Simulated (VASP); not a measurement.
A run of VASP 6.6.1:

The input INCAR:

```
SYSTEM = SnP
PREC = Accurate ; ENCUT = 520
EDIFF = 1E-6 ; ISMEAR = 0
SIGMA = 0.15 ; LREAL = .False.
LASPH = .True. ; NELM = 100
ALGO = Fast ; ISIF = 2
LWAVE = .False. ; LCHARG = .True.
GGA = PS ; LELF = .True.
LVHAR = .True. ; NBANDS = 16
```

Contents of KPOINTS:

```
Automatic mesh
0
Gamma
  16 16 16
  0 0 0
```

POSCAR

```
SnP
1.0
   -1.9678000000      1.9678000000      2.8204000000
    1.9678000000     -1.9678000000      2.8204000000
    1.9678000000      1.9678000000     -2.8204000000
Sn P
1 1
Direct
    0.9941720231      0.9941720231      0.0000000000
    0.4338279769      0.4338279769      0.0000000000
```

Potentials or basis: VASP PAW PBE potentials, release 64 (Sn_d, P).

Launch:

```bash
$ cat potpaw_PBE.64/Sn_d/POTCAR potpaw_PBE.64/P/POTCAR > POTCAR
$ mpirun -np 1 vasp_std > vasp.out
```

Hardware: 1 thread of AMD EPYC 7R13 Processor (Zen 3) (shared host).

How long does it take, and how much memory?

Run time: 6.7 min on 1 thread of AMD EPYC 7R13 Processor (Zen 3), with other jobs on the host, peak memory 0.32 GiB. Counts: scf iterations 13, k points 349.
